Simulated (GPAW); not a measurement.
# GeSe (Fm-3m) in GPAW: single point with PBE

Aim: the single point of GeSe with PBE.

Program: GPAW 26.7.0. These are calculated values, not measurements. Logs are shortened: lines on timing, memory, paths and dates and some standing lists are left out, and cuts for length are marked. The log counts tension as positive stress, the text compression.

### 1 The structure

Symmetry: Fm-3m, No. 225, cubic system. Conventional cell: a = 5.617 Å, b = 5.617 Å, c = 5.617 Å, α = 90.00°, β = 90.00°, γ = 90.00°. Around Se (site symmetry m-3m) lie 6 Ge at 2.81 Å. Ge (site symmetry m-3m) has 6 Se at 2.81 Å as nearest neighbours.

Measurements of this composition are mostly on another form, of space group No. 62.

### 2 Single point, PBE

Input file run.py:

```python
from ase import Atoms
from ase.dft.bandgap import bandgap
from ase.io import write
from ase.units import GPa
from gpaw import GPAW, PW

atoms = Atoms(['Se', 'Ge'],
              cell=[[0.0, 2.8084536552, 2.8084536552],
                    [2.8084536552, 0.0, 2.8084536552],
                    [2.8084536552, 2.8084536552, 0.0]],
              scaled_positions=[[0.5, 0.5, 0.5],
                                [0.0, 0.0, 0.0]],
              pbc=True)

calc = GPAW(mode=PW(500),
            xc='PBE',
            kpts={'size': (7, 7, 7), 'gamma': True},
            occupations={'name': 'fermi-dirac', 'width': 0.05},
            nbands=13,
            maxiter=120,
            txt='gpaw.txt')
atoms.calc = calc
energy = atoms.get_potential_energy()
forces = atoms.get_forces()
stress = atoms.get_stress()
calc.write('gs.gpw')
write('result.traj', atoms)
print(f'Energy: {energy:.6f} eV')
print('Forces (eV/A):')
print(forces.round(4))
print('Stress (GPa):', (stress / GPa).round(3))
print('Fermi level:', round(calc.get_fermi_level(), 4), 'eV')
print(f'Gap: {bandgap(calc)[0]:.4f} eV, direct: {bandgap(calc, direct=True)[0]:.4f} eV')
```

Potentials or basis: GPAW PAW data sets (gpaw-data 1.2.1), pw.

Command:

```console
$ OMP_NUM_THREADS=1 python run.py
```

gpaw.txt:

```text
__  _  _
 | _ |_)|_||  |
 |__||  | ||/\| - 26.7.0

Input parameters:
  mode=PW(ecut=500.0),
  kpts=MonkhorstPack(size=(7, 7, 7), gamma=True),
  maxiter=120,
  nbands=13,
  occupations=Occupations(name='fermi-dirac', width=0.05),
  xc=XC(name='PBE')

Diagonalizing LCAO Hamiltonian
Converting LCAO to pw mode

                Se

       Ge

Atoms  # Å, Bohr magnetons
|   | symbol |        x |        y |        z |    initial magnetic moments |
|---|--------|----------|----------|----------|-----------------------------|
| 0 |     Se | 2.808454 | 2.808454 | 2.808454 | ( 0.0000,  0.0000,  0.0000) |
| 1 |     Ge | 0.000000 | 0.000000 | 0.000000 | ( 0.0000,  0.0000,  0.0000) |

Unit cell  # Å
| periodic |        x |        y |        z |  lengths |    angles |
|----------|----------|----------|----------|----------|-----------|
|      yes | 0.000000 | 2.808454 | 2.808454 | 3.971753 | 60.000000 |
|      yes | 2.808454 | 0.000000 | 2.808454 | 3.971753 | 60.000000 |
|      yes | 2.808454 | 2.808454 | 0.000000 | 3.971753 | 60.000000 |

Number of symmetries: 48
Symmetry operations  # r_c * U_cc + t_c -> r_c
|    | kind |            matrix            |
|----|------|------------------------------|
|  0 |  σ   |  1, 0, 0,  1, 0,-1,  1,-1, 0 |
|  1 |  C2  |  1, 0, 0,  1,-1, 0,  1, 0,-1 |
|  2 |  E   |  1, 0, 0,  0, 1, 0,  0, 0, 1 |
|  3 |  σ   |  1, 0, 0,  0, 0, 1,  0, 1, 0 |
|  4 |  C4  |  1, 0,-1,  1, 0, 0,  1,-1, 0 |
|  5 |  S6  |  1, 0,-1,  1,-1, 0,  1, 0, 0 |
|  6 |  σ   |  1, 0,-1,  0, 1,-1,  0, 0,-1 |
|  7 |  C3  |  1, 0,-1,  0, 0,-1,  0, 1,-1 |
|  8 |  S6  |  1,-1, 0,  1, 0, 0,  1, 0,-1 |
|  9 |  C4  |  1,-1, 0,  1, 0,-1,  1, 0, 0 |
| 10 |  C3  |  1,-1, 0,  0,-1, 1,  0,-1, 0 |
| 11 |  σ   |  1,-1, 0,  0,-1, 0,  0,-1, 1 |
| 12 |  σ   |  0, 1, 0,  1, 0, 0,  0, 0, 1 |
| 13 |  C4  |  0, 1, 0,  0, 1,-1, -1, 1, 0 |
| 14 |  C3  |  0, 1, 0,  0, 0, 1,  1, 0, 0 |
| 15 |  S6  |  0, 1, 0, -1, 1, 0,  0, 1,-1 |
| 16 |  C2  |  0, 1,-1,  1, 0,-1,  0, 0,-1 |
| 17 |  σ   |  0, 1,-1,  0, 1, 0, -1, 1, 0 |
| 18 |  S4  |  0, 1,-1,  0, 0,-1,  1, 0,-1 |
| 19 |  C4  |  0, 1,-1, -1, 1, 0,  0, 1, 0 |
| 20 |  C3  |  0, 0, 1,  1, 0, 0,  0, 1, 0 |
| 21 |  σ   |  0, 0, 1,  0, 1, 0,  1, 0, 0 |
| 22 |  S6  |  0, 0, 1,  0,-1, 1, -1, 0, 1 |
| 23 |  C4  |  0, 0, 1, -1, 0, 1,  0,-1, 1 |
| 24 |  S4  |  0, 0,-1,  1, 0,-1,  0, 1,-1 |
| 25 |  C3  |  0, 0,-1,  0, 1,-1,  1, 0,-1 |
| 26 |  C2  |  0, 0,-1,  0,-1, 0, -1, 0, 0 |
| 27 |  S6  |  0, 0,-1, -1, 0, 0,  0,-1, 0 |
| 28 |  S4  |  0,-1, 1,  1,-1, 0,  0,-1, 0 |
| 29 |  C4  |  0,-1, 1,  0, 0, 1, -1, 0, 1 |
| 30 |  C2  |  0,-1, 1,  0,-1, 0,  1,-1, 0 |
| 31 |  σ   |  0,-1, 1, -1, 0, 1,  0, 0, 1 |
| 32 |  C3  |  0,-1, 0,  1,-1, 0,  0,-1, 1 |
| 33 |  S6  |  0,-1, 0,  0, 0,-1, -1, 0, 0 |
| 34 |  S4  |  0,-1, 0,  0,-1, 1,  1,-1, 0 |
| 35 |  C2  |  0,-1, 0, -1, 0, 0,  0, 0,-1 |
| 36 |  C2  | -1, 1, 0,  0, 1, 0,  0, 1,-1 |
| 37 |  S6  | -1, 1, 0,  0, 1,-1,  0, 1, 0 |
| 38 |  S4  | -1, 1, 0, -1, 0, 1, -1, 0, 0 |
| 39 |  C3  | -1, 1, 0, -1, 0, 0, -1, 0, 1 |
| 40 |  S6  | -1, 0, 1,  0, 0, 1,  0,-1, 1 |
| 41 |  C2  | -1, 0, 1,  0,-1, 1,  0, 0, 1 |
| 42 |  C3  | -1, 0, 1, -1, 1, 0, -1, 0, 0 |
| 43 |  S4  | -1, 0, 1, -1, 0, 0, -1, 1, 0 |
| 44 |  C2  | -1, 0, 0,  0, 0,-1,  0,-1, 0 |
| 45 |  i   | -1, 0, 0,  0,-1, 0,  0, 0,-1 |
| 46 |  σ   | -1, 0, 0, -1, 1, 0, -1, 0, 1 |
| 47 |  C2  | -1, 0, 0, -1, 0, 1, -1, 1, 0 |

BZ-sampling:
  Number of BZ points: 343
  Number of IBZ points: 20

  Monkhorst-Pack size: [7, 7, 7]
  Monkhorst-Pack shift: [0, 0, 0]

K-points  # in reciprocal-cell coordinates
|     |                                coordinates |     weight |
|-----|--------------------------------------------|------------|
|   0 | (  0.00000000,   0.00000000,   0.00000000) | 0.00291545 |
|   1 | (  0.14285714,   0.14285714,   0.00000000) | 0.01749271 |
|   2 | (  0.14285714,   0.14285714,   0.14285714) | 0.02332362 |
|   3 | (  0.28571429,   0.14285714,   0.14285714) | 0.03498542 |
|   4 | (  0.28571429,   0.28571429,   0.00000000) | 0.01749271 |
|   5 | (  0.28571429,   0.28571429,   0.14285714) | 0.06997085 |
|   6 | (  0.28571429,   0.28571429,   0.28571429) | 0.02332362 |
|   7 | (  0.42857143,  -0.28571429,  -0.28571429) | 0.03498542 |
|   8 | (  0.42857143,   0.28571429,  -0.42857143) | 0.13994169 |
|   9 | (  0.42857143,   0.28571429,  -0.28571429) | 0.06997085 |
| ... |                                            |            |
|  19 | (  0.42857143,   0.42857143,   0.42857143) | 0.02332362 |

Plane wave coefficients: 1139
Cutoff: 500.0 eV

Spin-components: 1 (collinear spins)
Bands:           13
Projectors:      10
Spin-degeneracy: 2
Datatype:        complex128

Parallelization:
  kpt:    1
  domain: 1
  band:   1

Density:
  Valence electrons: 10.0
  Components: 1
  Grid points: [21 21 21]
  Charge: 0.0  # |e|

Potential:
  Grid points: [21 21 21]

species:
  Se:
    name:    Selenium
    Z:       34.0
    valence: 6
    core:    28
    charge:  0.0  # [|e|]
    compensation charges:
      type: gauss
      rc: 0.27  # [Å]
      lmax: 2
    cutoffs:
      filter: 1.77  # [Å]
      core: 2.67  # [Å]
    projectors
    | kind |    occ | energy [eV] | rcut [Å] |
    |------|--------|-------------|----------|
    |   4s |  2.000 |     -17.277 |    0.847 |
    |   4p |  4.000 |      -6.512 |    1.005 |
    |    s |        |       9.935 |    0.847 |
    |    p |        |      20.699 |    1.005 |
    |    d |        |       0.000 |    0.847 |

    Using partial waves for Se as LCAO basis

  Ge:
    name:    Germanium
    Z:       32.0
    valence: 4
    core:    28
    charge:  0.0  # [|e|]
    compensation charges:
      type: gauss
      rc: 0.32  # [Å]
      lmax: 2
    cutoffs:
      filter: 1.77  # [Å]
      core: 3.42  # [Å]
    projectors
    | kind |    occ | energy [eV] | rcut [Å] |
    |------|--------|-------------|----------|
    |   4s |  2.000 |     -11.726 |    1.005 |
    |   4p |  2.000 |      -3.896 |    1.005 |
    |    s |        |      15.485 |    1.005 |
    |    p |        |      23.315 |    1.005 |
    |    d |        |       0.000 |    1.005 |

    Using partial waves for Ge as LCAO basis

Reference energy: -123201.169983  # eV

eigensolver:
  PPCG
  Converge bands: occupied
  niter=2

density mixing:
  MSR1-Mixer
  Pratt-step length: 0.05
  Maximum mixing coefficient: 0.75
  Old densities: 10
  SVD Regularization: 0.005
  Good broyden scale: 1.0
  Trust region scale: 1.0
  Backstep threshold: 4.0
  History deletion threshold: 6.0
  Fourier metric: weight=20.0, sigma=0.015

occupation numbers:
  Fermi-Dirac:
    width: 0.0500  # eV

poisson solver:
  ecut: 4000.0  # eV

xc functional:
  name: PBE with 2 nearest neighbor stencil

convergence criteria:
- Maximum [total energy] change in last 3 cyles: 0.0005 eV / valence electron
- Maximum integral of absolute [dens]ity change: 0.0001 electrons / valence electron
- Maximum integral of absolute [eigenst]ate change: 4e-08 eV^2 / valence electron
maximum number of iterations: 120

SCF iterations
|iter     | |      energy | eigst |  dens |
|---------|-|-------------|-------|-------|
|iter:   1| |   -8.525362 | -0.62 |       |
|iter:   2| |   -8.506637 | -2.86 | -1.13 |
|iter:   3| |   -8.446683 | -2.68 | -1.18 |
|iter:   4| |   -8.448373 | -4.31 | -1.79 |
|iter:   5| |   -8.448739c| -4.80 | -2.18 |
|iter:   6| |   -8.448739c| -6.18 | -3.20 |
|iter:   7| |   -8.448739c| -7.55c| -3.96 |
|iter:   8| |   -8.448739c| -7.62c| -4.49c|

Converged in 8 steps
Energy contributions relative to reference atoms: (reference = -123201.169983)

Energy contributions:
  Kinetic:          12.682512
  Coulomb:         -12.753744
  Zero:             -0.030436
  External:          0.000000
  Xc:               -8.347065
  Entropy:          -0.000015
  Spinorbit:         0.000000
  ----------------------------
  Free energy:      -8.448747
  Extrapolated:     -8.448739

dipole moment: (-18.451923, -18.451923, -18.451923)  # |e|*Ang

Fermi level: 6.991
Eigenvalues  # (at kpt = [0.000, 0.000, 0.000])
| band index |      eig [eV] | occ [0-2] |
|------------|---------------|-----------|
|          0 |        -8.053 |     2.000 |
|          1 |         1.383 |     2.000 |
|          2 |         4.539 |     2.000 |
|          3 |         4.539 |     2.000 |
|          4 |         4.539 |     2.000 |
|          5 |        10.948 |     0.000 |
|          6 |        10.948 |     0.000 |
|          7 |        10.948 |     0.000 |
|          8 |        12.852 |     0.000 |
|          9 |        12.852 |     0.000 |
|         10 |        12.852 |     0.000 |
|         11 |        15.216 |     0.000 |
|         12 |        15.216 |     0.000 |

Gap: 0.831 eV
Transition (v -> c):
  (s=0, k=19, n=4, [0.43, 0.43, 0.43]) -> (s=0, k=19, n=5, [0.43, 0.43, 0.43])
No difference between direct/indirect transitions

Forces  # eV/Ang
|       x |        y |        z |
|---------|----------|----------|
| 0.00000 | -0.00000 |  0.00000 |  # Se   0
| 0.00000 |  0.00000 | -0.00000 |  # Ge   1

Stress tensor  # eV/Ang^3
|         x |         y |         z |
|-----------|-----------|-----------|
| -0.006986 |  0.000000 |  0.000000 |
|  0.000000 | -0.006986 |  0.000000 |
|  0.000000 |  0.000000 | -0.006986 |

# Writing to gs.gpw (mode='')
```

Wall time 5 s (1 thread of AMD EPYC 9B14 (Zen 4), shared host); peak memory 0.14 GiB.

Results:

```yaml
Free_energy: -8.4487 eV
Pressure: 1.1 GPa
```

Caveat: the cutoff is short for stress and forces, so pressures can be off by a GPa or more; this odd mesh misses L, where the gap lies, so gap, dielectric constants and Born charges aren't listed.
